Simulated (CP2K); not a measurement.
Runs of CP2K 2026.2 on SnS. Symmetry: F-43m, No. 216, cubic system. The conventional cell has a = 6.530 Å, b = 6.530 Å, c = 6.530 Å, α = 90.00°, β = 90.00°, γ = 90.00°. Sn (site symmetry -43m) is surrounded by 4 S at 2.83 Å. S (site symmetry -43m) is surrounded by 4 Sn at 2.83 Å. Measurements of this composition are mostly on another form, of space group No. 62.

| task | level | potentials or basis | cell | smearing | EPS_DEFAULT | NGRIDS | points a segment of the path (NPOINTS) | bands added on the path | CUTOFF of the grids | gap on the mesh (eV) | pressure (GPa) |
| --- | --- | --- | --- | --- | --- | --- | --- | --- | --- | --- | --- |
| band structure | LDA | GTH_POTENTIALS Sn GTH-PADE-q4, S GTH-PADE-q6; TZVP-MOLOPT-PBE-GTH basis | as given | fermi-dirac 0.05 eV | 1.0E-10 | 5 | 8 | 4 | 450 Ry | 0.26 | -2.6 |
| single point | PBE | POTENTIAL_UZH Sn GTH-PBE-q4, S GTH-PBE-q6; TZVP-MOLOPT-PBE-GTH basis | atoms moved at random, drawn with an rms of 0.05 Å | fermi-dirac 0.05 eV | 1.0E-10 | 4 | - | - | 450 Ry | 0.32 | 0.7 |
| band structure | PBE | POTENTIAL_UZH Sn GTH-PBE-q4, S GTH-PBE-q6; TZVP-MOLOPT-PBE-GTH basis | as given | fermi-dirac 0.01 eV | 1.0E-9 | 4 | 6 | 4 | 450 Ry | 0.38 | 0.6 |
| band structure | PBEsol | POTENTIAL_UZH Sn GTH-PBE-q4, S GTH-PBE-q6; TZVP-MOLOPT-PBE-GTH basis | as given | fermi-dirac 0.05 eV | 1.0E-10 | 5 | 6 | 2 | 450 Ry | 0.27 | -0.3 |
| single point | PBE | POTENTIAL_UZH Sn GTH-PBE-q4, S GTH-PBE-q6; TZVP-MOLOPT-PBE-GTH basis | as given | fermi-dirac 0.05 eV | 1.0E-10 | 4 | - | - | 450 Ry | 0.38 | 0.6 |
| band structure | r2SCAN | POTENTIAL_UZH Sn GTH-SCAN-q4, S GTH-SCAN-q6; TZVP-MOLOPT-SCAN-GTH basis | as given | fermi-dirac 0.05 eV | 1.0E-9 | 5 | 6 | 2 | 675 Ry | (a) | (b) |

Alike in all rows: no spin polarisation; k mesh 7 × 7 × 7.

Task: Fill in the values left out.

Result: (a) 0.43; (b) -1.7.

Caveats: spin-orbit coupling is left out, which moves the levels of the heavy elements; the basis of atomic orbitals isn't converged, which shifts pressures, moduli and gaps; the mesh misses the band edges, which the band path finds closer together (some runs); an odd mesh through Γ misses points on the zone boundary, where band edges often lie (some runs); the potentials were made for another functional, which shifts forces and pressure (some runs).

A k mesh can miss the band edges, and the runs leave out spin-orbit coupling on Sn.

Wall-clock times with 2 atoms in the input: PBE band structure, 7.9 s; LDA band structure, 8.7 s; PBEsol band structure, 9.3 s; PBE single point (2 runs), 16 to 20 s each; r2SCAN band structure, 20 s. They ran on one thread of AMD EPYC 7R13 (Zen 3) or AMD EPYC 9R45 (Zen 5). Launch command of the longest: `OMP_NUM_THREADS=1 cp2k.psmp -i sns_bands.inp -o sns_bands.out`. Each time covers all that its run computed. The hosts were shared, so the times are rough.
